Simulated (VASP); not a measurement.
**OH-terminated C(111): relaxation, ionisation energy and affinity**

Where do the bulk band edges lie against the vacuum outside OH-terminated C(111)?

Calculated with VASP 6.6.1; PBE; plane waves and PAW (C), in the first sound run; inputs show where later runs differ.

**What experiment says.**

“Superconductivity in diamond” (2004, arxiv:cond-mat/0404156) quotes from earlier work for C, cubic diamond (undoped diamond, literature reference value): lattice constant a (cubic lattice parameter, undoped diamond) 3.5664 Å [Literature comparison value quoted in a figure caption; measurement temperature and …].

### 1. Set-up

Symmetry: Fd-3m, No. 227, cubic system. The conventional cell has a = 3.570 Å, b = 3.570 Å, c = 3.570 Å, α = 90.00°, β = 90.00°, γ = 90.00°. C has 4 C at 1.55 Å nearest.

Structure file:

```cif
data_structure
_symmetry_space_group_name_H-M 'P 1'
_symmetry_Int_Tables_number 1
_cell_length_a 2.5244
_cell_length_b 2.5244
_cell_length_c 2.5244
_cell_angle_alpha 60.000
_cell_angle_beta 60.000
_cell_angle_gamma 60.000
_cell_volume 11.37
loop_
_atom_site_label
_atom_site_type_symbol
_atom_site_fract_x
_atom_site_fract_y
_atom_site_fract_z
_atom_site_occupancy
C1 C 0.00000 0.00000 0.00000 1
C2 C 0.25000 0.25000 0.25000 1
```

### 2. Relaxing the bulk crystal

First cell and atoms are relaxed at a raised cutoff, so that later runs start from this functional's own cell.

INCAR

```
SYSTEM = C
PREC = Accurate
ENCUT = 520
EDIFF = 1E-06
NELM = 120
ISMEAR = 0
SIGMA = 0.03
LREAL = .FALSE.
ALGO = Normal
GGA = PE
NBANDS = 10
LORBIT = 11
LWAVE = .FALSE.
LCHARG = .FALSE.
KPAR = 4
IBRION = 2
NSW = 40
ISIF = 3
EDIFFG = -0.02
POTIM = 0.4
```

POSCAR

```
C
1.0
    0.0000000000      1.7850000000      1.7850000000
    1.7850000000      0.0000000000      1.7850000000
    1.7850000000      1.7850000000      0.0000000000
C
2
Direct
    0.0000000000      0.0000000000      0.0000000000
    0.2500000000      0.2500000000      0.2500000000
```

KPOINTS

```
Automatic mesh
0
Gamma
9 9 9
0 0 0
```

PAW data sets: C (PBE family, release 64).

Command:

```
$ mpirun -np 4 vasp_std
```

Log:

```text
[banner, memory and clock lines left out]
running    4 mpi-ranks, on    1 nodes
 distrk:  each k-point on    1 cores,    4 groups
 distr:  one band on    1 cores,    1 groups

 POSCAR found type information on POSCAR C
 POSCAR found :  1 types and       2 ions
 LDA part: xc-table for (Slater+PW92), standard interpolation
 POSCAR, INCAR and KPOINTS ok, starting setup
 FFT: planning ... GRIDC
 FFT: planning ... GRID_SOFT
 FFT: planning ... GRID
 WAVECAR not read
 entering main loop
       N       E                     dE             d eps       ncg     rms          rms(c)
DAV:   1    -0.128423942874E+01   -0.12842E+01   -0.50351E+03   732   0.795E+02
DAV:   2    -0.185018291641E+02   -0.17218E+02   -0.16581E+02  1002   0.120E+02
DAV:   3    -0.188183479407E+02   -0.31652E+00   -0.31547E+00   832   0.129E+01
DAV:   4    -0.188190328365E+02   -0.68490E-03   -0.68486E-03   770   0.664E-01
DAV:   5    -0.188190338308E+02   -0.99436E-06   -0.99434E-06   800   0.233E-02    0.554E+00
DAV:   6    -0.183435992065E+02    0.47543E+00   -0.26532E-01   730   0.386E+00    0.331E+00
DAV:   7    -0.181836062764E+02    0.15999E+00   -0.32127E-01   762   0.430E+00    0.754E-01
DAV:   8    -0.181853413837E+02   -0.17351E-02   -0.77304E-03   738   0.706E-01    0.430E-02
DAV:   9    -0.181853783386E+02   -0.36955E-04   -0.64231E-05   844   0.686E-02    0.238E-02
DAV:  10    -0.181853982032E+02   -0.19865E-04   -0.15625E-05   722   0.379E-02    0.508E-03
DAV:  11    -0.181853982434E+02   -0.40230E-07   -0.20245E-07   634   0.447E-03
   1 F= -.18185398E+02 E0= -.18185398E+02  d E =-.181854E+02
 curvature:   0.00 expect dE= 0.000E+00 dE for cont linesearch  0.000E+00
 trial: gam= 0.00000 g(F)=  0.126E-47 g(S)=  0.455E-03 ort = 0.000E+00 (trialstep = 0.100E+01)
 search vector abs. value=  0.455E-03
 bond charge predicted
       N       E                     dE             d eps       ncg     rms          rms(c)
DAV:   1    -0.181855650814E+02   -0.16688E-03   -0.72401E-03   748   0.746E-01    0.771E-02
DAV:   2    -0.181854825974E+02    0.82484E-04   -0.85271E-05   746   0.788E-02    0.432E-02
DAV:   3    -0.181854464182E+02    0.36179E-04   -0.55193E-05   750   0.543E-02    0.619E-03
DAV:   4    -0.181854462720E+02    0.14615E-06   -0.69406E-07   514   0.791E-03
   2 F= -.18185446E+02 E0= -.18185446E+02  d E =-.480286E-04
 trial-energy change:   -0.000048  1 .order   -0.000048   -0.000455    0.000358
 step:   0.5596(harm=  0.5596)  dis= 0.00000  next Energy=   -18.185526 (dE=-0.127E-03)
 bond charge predicted
       N       E                     dE             d eps       ncg     rms          rms(c)
DAV:   1    -0.181855459276E+02   -0.99509E-04   -0.13931E-03   748   0.327E-01    0.339E-02
DAV:   2    -0.181855304899E+02    0.15438E-04   -0.16430E-05   746   0.345E-02    0.190E-02
DAV:   3    -0.181855245031E+02    0.59868E-05   -0.10590E-05   748   0.238E-02    0.266E-03
DAV:   4    -0.181855245425E+02   -0.39455E-07   -0.13164E-07   350   0.346E-03
   3 F= -.18185525E+02 E0= -.18185525E+02  d E =-.126299E-03
 curvature:  -0.28 expect dE=-0.382E-08 dE for cont linesearch -0.382E-08
 trial: gam=-0.00545 g(F)=  0.801E-47 g(S)=  0.136E-07 ort = 0.249E-05 (trialstep = 0.912E+00)
 search vector abs. value=  0.100E-09
 reached required accuracy - stopping structural energy minimisation
```

Elapsed: 1.8 s, on 4 MPI ranks of Intel Xeon 6975P-C (Granite Rapids), shared host; peak memory 0.47 GiB.

The logs omit lines about the potential files and the build; timing stands in the text.

From OUTCAR (step 2):

```text
ion  position               nearest neighbor table
   1  0.000  0.000  0.000-   2 1.55   2 1.55   2 1.55   2 1.55
   2  0.250  0.250  0.250-   1 1.55   1 1.55   1 1.55   1 1.55

  LATTYP: Found a face centered cubic cell.
 ALAT       =     3.5700000000

 Subroutine GETGRP returns: Found 48 space group operations
 (whereof 24 operations were pure point group operations)

The static configuration has the point symmetry T_d .
 The point group associated with its full space group is O_h .

 Found     35 irreducible k-points:

   k-points           NKPTS =     35   k-points in BZ     NKDIM =     35   number of bands    NBANDS=     10

   dimension x,y,z NGX =    20 NGY =   20 NGZ =   20
   dimension x,y,z NGXF=    40 NGYF=   40 NGZF=   40

   ENCUT  =  520.0 eV  38.22 Ry    6.18 a.u.   4.69  4.69  4.69*2*pi/ulx,y,z

   NELECT =       8.0000    total number of electrons

 k-points in reciprocal lattice and weights: Automatic mesh
   0.00000000  0.00000000  0.00000000       0.001
   0.11111111  0.00000000  0.00000000       0.011
   0.22222222  0.00000000  0.00000000       0.011
   0.33333333  0.00000000  0.00000000       0.011
   0.44444444  0.00000000  0.00000000       0.011
   0.11111111  0.11111111  0.00000000       0.008
   0.22222222  0.11111111  0.00000000       0.033
   0.33333333  0.11111111  0.00000000       0.033
   0.44444444  0.11111111  0.00000000       0.033
[...]
-0.33333333  0.44444444  0.11111111       0.033
  -0.33333333  0.44444444  0.22222222       0.033

 average (electrostatic) potential at core
       1 -45.4633       2 -45.4633

 E-fermi :   9.9052

 k-point     1 :       0.0000    0.0000    0.0000
  band No.  band energies     occupation
      1     -11.7529      2.00000
      2       9.6490      2.00000
      3       9.6490      2.00000
      4       9.6490      2.00000
      5      15.2235      0.00000
      6      15.2235      0.00000
      7      15.2235      0.00000
      8      22.8527      0.00000
      9      28.8716      0.00000
    ...

 k-point     2 :       0.1111    0.0000    0.0000
  band No.  band energies     occupation
      1     -11.4125      2.00000
      2       7.6618      2.00000
      3       9.1169      2.00000
      4       9.1169      2.00000
      5      15.9237      0.00000
      6      15.9237      0.00000
      7      16.3100      0.00000
      8      23.1524      0.00000
      9      29.4058      0.00000
    ...

 k-point     3 :       0.2222    0.0000    0.0000
  band No.  band energies     occupation
      1     -10.3995      2.00000
      2       4.0316      2.00000
      3       8.1416      2.00000
      4       8.1416      2.00000
      5      17.1600      0.00000
      6      17.1600      0.00000
      7      17.5392      0.00000
      8      23.9577      0.00000
      9      30.1902      0.00000
    ...

  Total        0.0004855      0.0004855      0.0004855      0.0000000      0.0000000      0.0000000
  in kB        0.0681922      0.0681922      0.0681922      0.0000000      0.0000000      0.0000000
  external PRESSURE =       0.0681922 kB  Pullay stress =       0.0000000 kB

  energy-cutoff  :      520.00
  volume of cell :       11.41
      direct lattice vectors                 reciprocal lattice vectors
     0.000000000  1.786708923  1.786708923    -0.279844128  0.279844128  0.279844128
     1.786708923 -0.000000000  1.786708923     0.279844128 -0.279844128  0.279844128
     1.786708923  1.786708923  0.000000000     0.279844128  0.279844128 -0.279844128

 POSITION                                       TOTAL-FORCE (eV/Angst)
 -----------------------------------------------------------------------------------
      0.00000      0.00000      0.00000        -0.000000     -0.000000     -0.000000
      0.89335      0.89335      0.89335         0.000000      0.000000      0.000000
 -----------------------------------------------------------------------------------
    total drift:                                0.000000      0.000000      0.000000

  FREE ENERGIE OF THE ION-ELECTRON SYSTEM (eV)
  ---------------------------------------------------
  free  energy   TOTEN  =       -18.1855245425 eV

  energy  without entropy=      -18.1855245425  energy(sigma->0) =      -18.18552454

 reached required accuracy - stopping structural energy minimisation

 total charge
# of ion       s       p       d       tot
------------------------------------------
    1        0.828   1.742   0.000   2.570
    2        0.828   1.742   0.000   2.570
--------------------------------------------------
tot          1.657   3.484   0.000   5.141

[... 3 further parts left out ...]
```

The run keeps the 48 symmetry operations of its start, so it cannot find a distortion of lower symmetry.

Little changed from the start: no atom moved by 0.005 Å and no cell edge by 0.1 %.

Numbers from this step:

```yaml
electronic_cycles: 19
electrons: 8
free_energy_toten: -18.19 eV
fermi_energy: 9.905 eV
```

The run ended after 3 ionic steps, 0.000 eV below its first step, once forces and stress met EDIFFG = -0.02.

### 3. Band edges of the bulk

A static bulk run at the slab's cutoff gives the band edges and the core potentials that tie them to the slab.

INCAR

```
SYSTEM = C
PREC = Normal
ENCUT = 440
EDIFF = 1E-06
NELM = 120
ISMEAR = 0
SIGMA = 0.03
LREAL = .FALSE.
ALGO = Normal
GGA = PE
NBANDS = 10
LORBIT = 11
LWAVE = .FALSE.
LCHARG = .FALSE.
KPAR = 4
```

POSCAR

```
C
1.0
    0.0000000000      1.7867089225      1.7867089225
    1.7867089225      0.0000000000      1.7867089225
    1.7867089225      1.7867089225      0.0000000000
C
2
Direct
    0.0000000000      0.0000000000      0.0000000000
    0.2500000000      0.2500000000      0.2500000000
```

KPOINTS

```
Automatic mesh
0
Gamma
21 21 21
0 0 0
```

Command:

```
$ mpirun -np 4 vasp_std
```

Log:

```text
[... set-up lines as in an earlier step ...]
 entering main loop
       N       E                     dE             d eps       ncg     rms          rms(c)
DAV:   1    -0.252040038868E+01   -0.25204E+01   -0.44275E+03  6044   0.691E+02
DAV:   2    -0.185371438294E+02   -0.16017E+02   -0.15401E+02  7838   0.112E+02
DAV:   3    -0.188141590556E+02   -0.27702E+00   -0.27645E+00  6678   0.118E+01
DAV:   4    -0.188146728931E+02   -0.51384E-03   -0.51381E-03  6228   0.596E-01
DAV:   5    -0.188146734973E+02   -0.60419E-06   -0.60420E-06  6516   0.191E-02    0.556E+00
DAV:   6    -0.183460756707E+02    0.46860E+00   -0.25933E-01  6010   0.380E+00    0.333E+00
DAV:   7    -0.181877309126E+02    0.15834E+00   -0.31573E-01  6326   0.425E+00    0.760E-01
DAV:   8    -0.181894781369E+02   -0.17472E-02   -0.76171E-03  5962   0.697E-01    0.434E-02
DAV:   9    -0.181895148650E+02   -0.36728E-04   -0.66548E-05  7016   0.688E-02    0.242E-02
DAV:  10    -0.181895346797E+02   -0.19815E-04   -0.15551E-05  6002   0.377E-02    0.521E-03
DAV:  11    -0.181895347252E+02   -0.45578E-07   -0.20254E-07  5082   0.446E-03
   1 F= -.18189535E+02 E0= -.18189535E+02  d E =-.840546E-38
```

Run time: 1.8 s. Hardware: 4 MPI ranks; peak memory 0.44 GiB.

From OUTCAR (step 3):

```text
  LATTYP: Found a face centered cubic cell.
 ALAT       =     3.5734178450

 Found    286 irreducible k-points:

   k-points           NKPTS =    286   k-points in BZ     NKDIM =    286   number of bands    NBANDS=     10

   dimension x,y,z NGX =    14 NGY =   14 NGZ =   14
   dimension x,y,z NGXF=    28 NGYF=   28 NGZF=   28

   ENCUT  =  440.0 eV  32.34 Ry    5.69 a.u.   4.32  4.32  4.32*2*pi/ulx,y,z

   NELECT =       8.0000    total number of electrons

 E-fermi :   9.9075

 k-point     1 :       0.0000    0.0000    0.0000
  band No.  band energies     occupation
      1     -11.7535      2.00000
      2       9.6467      2.00000
      3       9.6468      2.00000
      4       9.6468      2.00000
      5      15.2267      0.00000
      6      15.2267      0.00000
      7      15.2267      0.00000
      8      22.8492      0.00000
      9      28.8722      0.00000
    ...

 k-point     2 :       0.0476    0.0000    0.0000
  band No.  band energies     occupation
      1     -11.6910      2.00000
      2       9.2073      2.00000
      3       9.5350      2.00000
      4       9.5351      2.00000
      5      15.3727      0.00000
      6      15.3727      0.00000
      7      15.4974      0.00000
      8      22.9046      0.00000
      9      28.9829      0.00000
    ...

  Total       -0.0862636     -0.0862636     -0.0862636     -0.0000000     -0.0000000     -0.0000000
  in kB      -12.1156447    -12.1156447    -12.1156447     -0.0000000     -0.0000000     -0.0000000
  external PRESSURE =     -12.1156447 kB  Pullay stress =       0.0000000 kB

  energy-cutoff  :      440.00
  volume of cell :       11.41
      direct lattice vectors                 reciprocal lattice vectors
     0.000000000  1.786708922  1.786708922    -0.279844128  0.279844128  0.279844128
     1.786708922  0.000000000  1.786708922     0.279844128 -0.279844128  0.279844128
     1.786708922  1.786708922  0.000000000     0.279844128  0.279844128 -0.279844128

 POSITION                                       TOTAL-FORCE (eV/Angst)
 -----------------------------------------------------------------------------------
      0.00000      0.00000      0.00000        -0.000000     -0.000000      0.000000
      0.89335      0.89335      0.89335         0.000000      0.000000     -0.000000
 -----------------------------------------------------------------------------------
    total drift:                               -0.000000     -0.000000     -0.000000

  FREE ENERGIE OF THE ION-ELECTRON SYSTEM (eV)
  ---------------------------------------------------
  free  energy   TOTEN  =       -18.1895347252 eV

  energy  without entropy=      -18.1895347252  energy(sigma->0) =      -18.18953473

 total charge
# of ion       s       p       d       tot
------------------------------------------
    1        0.831   1.743   0.000   2.574
    2        0.831   1.743   0.000   2.574
--------------------------------------------------
tot          1.661   3.487   0.000   5.148

[... 3 parts as in an earlier step ...]

[... 6 further parts left out ...]
```

The gap is read on the k-mesh alone, so it is an upper bound where the band edges lie off the mesh.

This step gave:

```
electronic cycles              : 11
Fermi energy                   : 9.908 eV
metallic                       : no
gap on the k-mesh              : 4.129 eV
least direct gap on the k-mesh : 5.580 eV
```

(Continued in part 2 of 3.)

[Lines on the potential files, build, host, timing and source positions are cut from VASP's logs without a mark.]

[Logs are printed without paths, hosts, clocks, repeated set-up lines and the standing remarks that a program may print on its own settings, such as how far it seeks lower states.]

[Hosts, paths, dates, database ids (printed as entryN), source tags and the programs' standing remarks are cut or masked in the printed files.]

[Runs that stopped without an error message from VASP are left out.]

[In band tables of VASP the shares of atoms and orbitals are scaled to a sum of 1 inside the atoms' spheres.]
